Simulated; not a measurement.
# TiNi (Pm-3m): reference runs

How does TiNi come out in PBEsol? The cell is run as given and disturbed, and energy against volume gives the equilibrium volume and stiffness.

Program: an electronic-structure code. These are calculated values, not measurements. Logs are shortened: lines on timing, memory, paths and dates and some standing lists are left out, and cuts for length are marked.

### 1 Starting point

It takes space group Pm-3m (No. 221, cubic). The conventional cell has a = 2.988 Å, b = 2.988 Å, c = 2.988 Å, α = 90.00°, β = 90.00°, γ = 90.00°. Around Ni (site symmetry m-3m) lie 8 Ti at 2.59 Å. Ti (site symmetry m-3m) has 8 Ni at 2.59 Å as nearest neighbours.

The cell comes from a database or a generator and needn't be the stable form of this composition.

### 2 Single point, PBEsol, collinear spin, ferromagnetic start

Contents of input.yaml:

```yaml
crystal:
  lattice:
    - [2.98806613, 0.0, 0.0]
    - [0.0, 2.98806613, 0.0]
    - [0.0, 0.0, 2.98806613]
  atoms:
    - { symbol: Ni, position: [0.0, 0.0, 0.0], spin: 1.0 }
    - { symbol: Ti, position: [0.5, 0.5, 0.5], spin: 1.0 }
hamiltonian:
  xc: pbesol
  pseudopotentials: { kind: paw }
magnetization:
  spin_polarized: true
kpoints:
  mp_grid: { grid: [9, 9, 9] }
scf:
  occupations: { method: fermi_dirac, width: 0.05 }
output:
  forces: true
  stress: true
  eigenvalues: true
  write_density: true
  write_potential: true
  elf: true
  volumetric_format: npy
```

Potentials or basis: built-in PAW.

Run with:

```sh
$ dft run input.yaml --threads 2 --pin off --max-ram 5632MiB --backend cpu --events-out ev --progress --plain --runs-dir out
```

Output:

```text
Warning: RAYON_NUM_THREADS=2 ignored (pool sized by the plan → 2); use --threads N
Engine: dft, x86_64-unknown-linux-gnu
Pseudopotentials: kind: paw
Pseudopotential: Ni, paw, valence charge 18, recommended cutoff 420 eV (normal), Ni.paw
Pseudopotential: Ti, paw, valence charge 12, recommended cutoff 420 eV (normal), Ti.paw
Functional definition: PBEsol
  exchange = pbesol_x
  correlation = pbesol_c
Crystal: 2 atoms, lattice volume = 26.679 Å³
Basis set: ecut = 420 eV, 485 PW (Γ), exchange–correlation on 40×40×40 points (8 copies of the dense FFT grid, shifted against one another)
Bands: 20, of which v1, the nominal top of the filled ones, is band 15 counted from 1 (14 counted from 0)
Symmetry: 48 space group operations
Space group: Pm-3m (ITA 221), of the structure as read, at distance tolerance 3.0e-5 Å
Magnetic group: BNS 221.92 (UNI 1594), of the structure as read, at distance tolerance 3.0e-5 Å
k-points: 35 of 729
Non-local potential: Ni, projectors of the file, l = 0: 3, l = 1: 2, l = 2: 3, l = 3: 1
Non-local potential: Ti, projectors of the file, l = 0: 3, l = 1: 2, l = 2: 3, l = 3: 1
PAW form: soft (Blöchl's): semilocal exchange-correlation on the pseudo side does not see the compensation charge
PAW frozen core: Ni, regenerated for the run's functional, and the local potential with it (the file was generated under x = pbe(κ = 0.804, μ = 0.2195149727645171), c = pbe(β = 0.06672455060314922))
PAW frozen core: Ti, regenerated for the run's functional, and the local potential with it (the file was generated under x = pbe(κ = 0.804, μ = 0.2195149727645171), c = pbe(β = 0.06672455060314922))
PAW one-centre angular grid: Ni, 590 points (default); XC on 64 Gauss nodes
PAW one-centre angular grid: Ti, 590 points (default); XC on 64 Gauss nodes
Initial density: superposition of atomic densities (chi_scale 0.1, normalization cell)
Starting moments: Σ|m| = 2 μB on 2 of 2 sites
Initial wavefunctions: pseudopotential atomic-orbital guess
Functional: x = pbesol(κ = 0.804, μ = 0.12345679012345678), c = pbesol(β = 0.046)
SCF iter   1: F=—  HF=-8279.609127 eV  |F-HF|=—  |Δ(HF+E_count)|=         —  Δρ=1.08e-1 (↑1.08e-1 ↓4.40e-2)  dr2=1.64e0  dr2_m=1.25e0  M=0.475 μB ∫|m|=0.479 μB  β_m=0.30  ethr=3.10e-3  ⟨swp⟩=3.3  Hψ=5238  notcnv=0
Mixer restart at iter 1: flushing history
preconditioner: auto → none  [metal: Δε(μ)=0.058 eV  Ē_g=5.235 eV  σ=0.050 eV  W_gap=0.28  n_scr=6 (ndim 8)  ℏωp=26.9 eV  f_vac=0.000  D(μ)=1.46/eV (n_scr^D=18)  sad-step TF]
SCF iter   2: F=—  HF=-8278.995711 eV  |F-HF|=—  |Δ(HF+E_count)|=   6.13e-1  Δρ=6.20e-2 (↑6.20e-2 ↓6.11e-2)  dr2=1.02e0  dr2_m=7.59e-1  M=0.421 μB ∫|m|=0.423 μB  β_m=0.57  ethr=3.10e-3  ⟨swp⟩=2.4  Hψ=2498  notcnv=0
SCF iter   3: F=—  HF=-8279.693832 eV  |F-HF|=—  |Δ(HF+E_count)|=   6.98e-1  Δρ=7.17e-2 (↑7.17e-2 ↓3.80e-2)  dr2=2.32e0  dr2_m=1.72e-1  M=0.367 μB ∫|m|=0.370 μB  β_m=0.48  ethr=3.10e-3  ⟨swp⟩=3.9  Hψ=3021  notcnv=0
SCF iter   4: F=—  HF=-8279.512873 eV  |F-HF|=—  |Δ(HF+E_count)|=   1.81e-1  Δρ=1.74e-2 (↑1.31e-2 ↓1.74e-2)  dr2=1.27e-2  dr2_m=5.53e-2  M=0.261 μB ∫|m|=0.261 μB  β_m=0.56  ethr=3.10e-3  ⟨swp⟩=2.8  Hψ=2895  notcnv=0
SCF iter   5: F=—  HF=-8279.604627 eV  |F-HF|=—  |Δ(HF+E_count)|=   9.18e-2  Δρ=7.56e-3 (↑1.63e-3 ↓7.56e-3)  dr2=8.81e-3  dr2_m=4.26e-3  M=0.138 μB ∫|m|=0.138 μB  β_m=0.78  ethr=4.25e-5  ⟨swp⟩=2.2  Hψ=2364  notcnv=0
SCF iter   6: F=—  HF=-8279.601723 eV  |F-HF|=—  |Δ(HF+E_count)|=   2.90e-3  Δρ=3.83e-3 (↑3.83e-3 ↓3.46e-3)  dr2=8.88e-3  dr2_m=6.67e-5  M=0.048 μB ∫|m|=0.048 μB  β_m=0.77  ethr=2.94e-5  ⟨swp⟩=2.1  Hψ=2500  notcnv=0
SCF iter   7: F=—  HF=-8279.603350 eV  |F-HF|=—  |Δ(HF+E_count)|=   1.63e-3  Δρ=2.36e-3 (↑2.36e-3 ↓1.79e-3)  dr2=3.08e-3  dr2_m=9.03e-5  M=0.042 μB ∫|m|=0.042 μB  β_m=0.89  ethr=2.94e-5  ⟨swp⟩=2.3  Hψ=2090  notcnv=0
SCF iter   8: F=—  HF=-8279.603550 eV  |F-HF|=—  |Δ(HF+E_count)|=   2.00e-4  Δρ=7.36e-4 (↑7.36e-4 ↓4.68e-4)  dr2=1.36e-4  dr2_m=5.54e-5  M=0.027 μB ∫|m|=0.027 μB  β_m=0.94  ethr=1.03e-5  ⟨swp⟩=2.0  Hψ=1717  notcnv=0
SCF iter   9: F=—  HF=-8279.603564 eV  |F-HF|=—  |Δ(HF+E_count)|=   1.37e-5  Δρ=3.21e-4 (↑3.21e-4 ↓1.64e-4)  dr2=2.09e-5  dr2_m=1.02e-5  M=0.011 μB ∫|m|=0.011 μB  β_m=0.97  ethr=4.54e-7  ⟨swp⟩=2.0  Hψ=1818  notcnv=0
SCF iter  10: F=—  HF=-8279.603570 eV  |F-HF|=—  |Δ(HF+E_count)|=   6.47e-6  Δρ=5.11e-5 (↑5.11e-5 ↓4.78e-5)  dr2=1.78e-6  dr2_m=1.29e-7  M=0.002 μB ∫|m|=0.002 μB  β_m=0.89  ethr=6.97e-8  ⟨swp⟩=2.0  Hψ=1835  notcnv=0
SCF iter  11: F=—  HF=-8279.603571 eV  |F-HF|=—  |Δ(HF+E_count)|=   1.59e-7  Δρ=1.80e-5 (↑1.80e-5 ↓1.21e-5)  dr2=1.58e-7  dr2_m=2.62e-9  M=0.000 μB ∫|m|=0.000 μB  β_m=0.87  ethr=5.92e-9  ⟨swp⟩=2.0  Hψ=1906  notcnv=0
SCF iter  12: F=—  HF=-8279.603571 eV  |F-HF|=—  |Δ(HF+E_count)|=   2.12e-8  Δρ=2.68e-6 (↑2.68e-6 ↓6.62e-7)  dr2=1.90e-9  dr2_m=3.62e-10  M=-0.000 μB ∫|m|=0.000 μB  β_m=0.94  ethr=5.27e-10  ⟨swp⟩=2.0  Hψ=1999  notcnv=0
SCF iter  13: F=—  HF=-8279.603571 eV  |F-HF|=—  |Δ(HF+E_count)|=   1.53e-9  Δρ=2.03e-7 (↑2.03e-7 ↓1.16e-7)  dr2=1.23e-11  dr2_m=2.86e-12  M=0.000 μB ∫|m|=0.000 μB  β_m=0.97  ethr=6.32e-12  ⟨swp⟩=2.2  Hψ=2163  notcnv=0
SCF iter  14: F=-8279.603571 eV  HF=-8279.603571 eV  |F-HF|=1.82e-12  |Δ(HF+E_count)|=  2.00e-11  Δρ=2.45e-8 (↑1.72e-8 ↓2.45e-8)  dr2=1.65e-13  dr2_m=4.75e-14  M=0.000 μB ∫|m|=0.000 μB  ethr=1.00e-12  ⟨swp⟩=4.0  Hψ=5985  notcnv=0
SCF 1 converged in 14 iterations: F = -8279.603571 eV  dr2 = 1.65e-13
WARN: the starting moments were not kept: the SCF closed with an absolute magnetisation of 1.8e-6 μB, where they sum to 2 μB in size (2 sites). That is at most 0.1 of that sum. Measured as dr2_m measures the in/out step, that magnetisation stands 1.3e-12 eV from none, at or under the dr2_threshold of 1.0e-7 eV: it is no larger than a step whose dr2_m would equal this threshold. The system may hold no moment; this SCF shows only that its start led to no more than that. To try another start: raise the starting moments (crystal.atoms[].spin, magnetization.per_species, magnetization.initial_magnetization, or on a non-collinear deck that types none of these the spinor_matrix: blocks that start its atoms; where the total moment is fixed, keep their sum and leave initial_magnetization as it is; typed ones take the place of any that the run laid by itself, positive ones on a crystal's lanthanoids without a Hubbard term where scf.initial_density.shell_occupations: [] is typed) or, if the notice of its spin-set hold's release reads "site moments contracting" or "site moments show no strong build", lengthen the hold (scf.mixing.spin_hold: { on: { confirm: 4 } }). Each may lead to a state that holds a moment. A second SCF, from the converged charge density, with the starting moments and any scf.initial_density.shell_occupations laid on it anew, would have followed, and was not run: the deck does not ask for one (magnetization.retry_lost_moments is false, the default). To let it run, set magnetization.retry_lost_moments: true and run the deck again, where that key's refused combinations let it; where memory then withholds it, that run's warning says so.
SCF converged after 14 iterations
Magnetization: 0.0000 μB (15.0000 up, 15.0000 down)
Absolute magnetization: 0.0000 μB (∫|ρ↑−ρ↓|, with the PAW one-centre terms)
Spin contamination: 0.0000 ħ² per cell (⟨S²⟩ above its minimum at these occupations)
Per-site moments (μB) at R_I (Å): [(6.710136437856536e-7, 1.0674432354167402), (7.770222619613838e-7, 1.0674432354167402)]
Free energy (F): -8279.603571 eV
Harris-Foulkes:  -8279.603571 eV  (|F-HF|=1.82e-12)
Internal energy: -8279.574269 eV  (E = F + TS)
E sigma→0 (E₀):  -8279.588920 eV
Entropy (-TS):   -0.029301 eV (-14.651 meV/atom)
Fermi energy:    16.353393 eV
--- Per-component energies (eV) ---
  E_band       = -447.924027
  E_kinetic    = 556.381539
  E_local      = -4570.260699  (includes V_loc(G=0)·N_el)
  E_nonlocal   = 642.967982
  E_hartree    = 1923.314880
  E_xc         = -182.181512
  E_vxc        = -232.163181  (∫ρ·V_xc dr)
  E_paw        = -2615.884845  (= ΣΔE_a)
  E_vpaw       = -691.479986  (= ΣTr[D̂ρ^β])
  E_aug_tail   = 0.000594  (compensation charges beyond the density's cutoff)
  E_ewald      = -4034.248881
  E_core_change = 0.336673  (= ΣΔE_core)
  E_smearing   = -0.029301  (= −TS)
  E_closure    = 0.000000  (closes the sum)
  Σ components = -8279.603571   (vs F -8279.603571, Δ=0.00e0)
--- Forces (eV/Å), atoms counted from 1 ---
  atom   1  Ni     0.00000000    -0.00000000    -0.00000000
  atom   2  Ti     0.00000000    -0.00000000    -0.00000000
  max |Σ_I F_I| component: 1.73e-29 eV/Å
--- Stress (GPa, compression-positive) ---
       -3.062643       0.000000       0.000000
        0.000000      -3.062643       0.000000
        0.000000       0.000000      -3.062643
  P = ⅓ Tr σ = -3.0626 GPa (-30.626 kbar)
--- Band table (eV; the first three rows and the last of 70) ---
  k-point 0 ↑: bands = ["-86.9095", "-47.4404", "-47.4404", "-47.4404", "-40.5410", "-16.7514", "-16.7514", "-16.7514", "8.4606", "12.4149", "12.4149", "14.3371", "14.3371", "14.3371", "16.7983", "16.7983", "18.9738", "18.9738", "18.9738", "24.9665"]
  k-point 1 ↑: bands = ["-86.9094", "-47.4422", "-47.4402", "-47.4402", "-40.5370", "-16.7877", "-16.7487", "-16.7487", "8.7023", "12.5126", "12.5127", "14.3205", "14.3205", "14.3706", "16.6962", "16.8347", "18.6598", "18.6598", "18.9336", "23.8779"]
  k-point 2 ↑: bands = ["-86.9092", "-47.4469", "-47.4399", "-47.4399", "-40.5269", "-16.8787", "-16.7420", "-16.7420", "9.3969", "12.7407", "12.7878", "14.2827", "14.2827", "14.4582", "16.4080", "16.8387", "18.0005", "18.0005", "18.8289", "21.9735"]
  k-point 34 ↓: bands = ["-86.9072", "-47.4517", "-47.4516", "-47.4516", "-40.4520", "-16.9718", "-16.9715", "-16.9715", "13.3937", "13.4919", "13.4919", "14.0822", "14.1190", "14.1190", "15.2176", "15.2176", "19.3355", "19.3355", "22.6177", "23.1134"]
```

It took 2.6 s on 2 threads of Intel Xeon 6975P-C (Granite Rapids), shared host; peak memory 0.38 GiB.

Results:

```yaml
Free_energy: -8279.6036 eV
Pressure: -3.1 GPa
Band_gap_on_the_k_mesh: none (metal or under the smearing width)
Net_moment: 0.00 μB per cell
Absolute_moment: 0.00 μB per cell
```

Caveat: the PAW data sets come from PBE, with cores solved anew for the run's functional, which leaves a small shift of forces and pressure; the starting moments weren't kept.

(Continued in part 2 of 2.)
